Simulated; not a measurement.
## What is wrong with this input? (TiCo₂)

Someone meant to compute TiCo₂ with PBEsol, plane waves and PAW and wrote this input. Its settings were carried over from an input for a code that works in rydberg.

```yaml
crystal:
  lattice:
    - [0.0, 3.352, 3.352]
    - [3.352, 0.0, 3.352]
    - [3.352, 3.352, 0.0]
  atoms:
    - { symbol: Ti, position: [0.5, 0.5, 0.5], spin: -0.31 }
    - { symbol: Ti, position: [0.75, 0.75, 0.75], spin: -0.31 }
    - { symbol: Co, position: [0.125, 0.125, 0.125], spin: 0.82 }
    - { symbol: Co, position: [0.625, 0.125, 0.125], spin: 0.82 }
    - { symbol: Co, position: [0.125, 0.125, 0.625], spin: 0.82 }
    - { symbol: Co, position: [0.125, 0.625, 0.125], spin: 0.82 }
basis:
  ecutwfc: 50
kpoints:
  mp_grid: { grid: [10, 10, 10] }
hamiltonian:
  xc: pbesol
scf:
  occupations: { method: gaussian, width: 0.1 }
  max_iter: 89
output:
  forces: true
  stress: true
  eigenvalues: true
  populations: true
magnetization:
  spin_polarized: true
```

Command:

```bash
dft run input.yaml --threads 1 --pin off --max-ram 2560MiB --backend cpu --events-out ev --progress --plain --runs-dir out
```

Output, shortened (HF is the Harris–Foulkes energy, dr2 the density residual in eV):

```text
Bands: 56, of which v1, the nominal top of the filled ones, is band 46 counted from 1 (45 counted from 0)
Symmetry: 48 space group operations
Space group: Fd-3m (ITA 227), of the structure as read, at distance tolerance 4.2e-5 Å
k-points: 47 of 1000
PAW frozen core: Ti, regenerated for the run's functional, and the local potential with it (the file was generated under x = pbe(κ = 0.804, μ = 0.2195), c = pbe(β = 0.0667))
PAW frozen core: Co, regenerated for the run's functional, and the local potential with it (the file was generated under x = pbe(κ = 0.804, μ = 0.2195), c = pbe(β = 0.0667))
Initial density: superposition of atomic densities
Starting moments: Σ|m| = 3.9 μB on 6 of 6 sites
SCF iter   1: HF=-22811.054848 eV  Δρ=1.66e0 (↑1.66e0 ↓1.51e0) dr2=4.95e3  dr2_m=4.77e0  M=0.032 μB ∫|m|=0.054 μB
SCF iter   2: HF=-21463.860531 eV  Δρ=1.31e0 (↑1.31e0 ↓1.21e0) dr2=3.38e3  dr2_m=2.34e0  M=0.073 μB ∫|m|=0.073 μB
SCF iter   3: HF=-18620.244714 eV  Δρ=1.93e-1 (↑1.86e-1 ↓1.93e-1) dr2=1.02e2  dr2_m=1.19e-2  M=0.057 μB ∫|m|=0.058 μB
SCF iter   4: HF=-18555.079235 eV  Δρ=1.16e-2 (↑1.11e-2 ↓1.16e-2) dr2=2.78e-1  dr2_m=6.01e-4  M=0.021 μB ∫|m|=0.022 μB
   ...
SCF iter  10: HF=-18562.143941 eV  Δρ=7.54e-5 (↑6.23e-5 ↓7.54e-5) dr2=8.04e-6  dr2_m=2.30e-7  M=0.000 μB ∫|m|=0.000 μB
SCF iter  11: HF=-18562.143934 eV  Δρ=2.12e-6 (↑1.94e-6 ↓2.12e-6) dr2=7.53e-9  dr2_m=7.62e-12  M=0.000 μB ∫|m|=0.000 μB
SCF iter  12: F=-18562.143934 eV  HF=-18562.143934 eV  Δρ=1.65e-6 (↑1.39e-6 ↓1.65e-6) dr2=4.06e-9  dr2_m=5.64e-11  M=-0.000 μB ∫|m|=0.000 μB
SCF 1 converged in 12 iterations: F = -18562.143934 eV  dr2 = 4.06e-9
WARN: the starting moments were not kept: the SCF closed with an absolute magnetisation of 5.2e-6 μB, where they sum to 3.9 μB in size (6 sites). That is at most 0.1 of that sum. Measured as dr2_m measures the in/out step, that magnetisation stands 1.3e-12 eV from none, at or under the dr2_threshold of 1.0e-7 eV: it is no larger than a step whose dr2_m would equal this threshold. The system may hold no moment …
SCF converged after 12 iterations
Magnetization: -0.0000 μB (46.0000 up, 46.0000 down)
Absolute magnetization: 0.0000 μB (∫|ρ↑−ρ↓|, with the PAW one-centre terms)
Per-site moments (μB) at R_I (Å): [(-8.6801e-7, 1.1464), (-8.6801e-7, 1.1464), (-7.9237e-8, 0.9777), (-7.9237e-8, 0.9777), (-7.9237e-8, 0.9777), (-7.9237e-8, 0.9777)]
Free energy (F): -18562.143934 eV
E sigma→0 (E₀):  -18562.139286 eV
Entropy (-TS):   -0.009296 eV (-1.549 meV/atom)
Fermi energy:    49.029441 eV
--- Forces (eV/Å), atoms counted from 1 ---
  atom   1  Ti     0.00000000    -0.00000000    -0.00000000
  atom   2  Ti     0.00000000     0.00000000    -0.00000000
  atom   3  Co     0.00000000    -0.00000000    -0.00000000
  atom   4  Co     0.00000000    -0.00000000     0.00000000
  atom   5  Co     0.00000000    -0.00000000     0.00000000
  atom   6  Co     0.00000000    -0.00000000    -0.00000000
--- Stress (GPa, compression-positive) ---
    -7912.596417      -0.000000       0.000000
        0.000000   -7912.596417       0.000000
        0.000000      -0.000000   -7912.596417
  P = ⅓ Tr σ = -7912.5964 GPa (-79125.964 kbar)
```

Question: The run finished without an error. What is wrong all the same?

Answer: The fault is a cutoff meant in rydberg typed as eV. A bare number is read in eV; 1 Ry is 13.606 eV. The cure is a cutoff in eV, here the recommended one.

The change to the input (which also takes the iteration limit and starting moments of the reference run):

```diff
 crystal:
   atoms:
-    - { symbol: Ti, position: [0.5, 0.5, 0.5], spin: -0.31 }
-    - { symbol: Ti, position: [0.75, 0.75, 0.75], spin: -0.31 }
-    - { symbol: Co, position: [0.125, 0.125, 0.125], spin: 0.82 }
-    - { symbol: Co, position: [0.625, 0.125, 0.125], spin: 0.82 }
-    - { symbol: Co, position: [0.125, 0.125, 0.625], spin: 0.82 }
-    - { symbol: Co, position: [0.125, 0.625, 0.125], spin: 0.82 }
+    - { symbol: Ti, position: [0.5, 0.5, 0.5], spin: -0.33 }
+    - { symbol: Ti, position: [0.75, 0.75, 0.75], spin: -0.33 }
+    - { symbol: Co, position: [0.125, 0.125, 0.125], spin: 0.85 }
+    - { symbol: Co, position: [0.625, 0.125, 0.125], spin: 0.85 }
+    - { symbol: Co, position: [0.125, 0.125, 0.625], spin: 0.85 }
+    - { symbol: Co, position: [0.125, 0.625, 0.125], spin: 0.85 }
 basis:
-  ecutwfc: 50
+  ecutwfc: 420
 scf:
-  max_iter: 89
```

The mended run converges, with site moments (μB) Ti -0.28 (×2), Co +0.74 (×4), a pressure of -11.67 GPa. The faulty run's energy lay 1127 eV per atom higher. The faulty run also carried warnings: seeded moment not kept.

Time of the mended run: 23 s on 1 thread of Intel(R) Xeon(R) 6975P-C (Granite Rapids) (shared host), peak memory 0.67 GiB.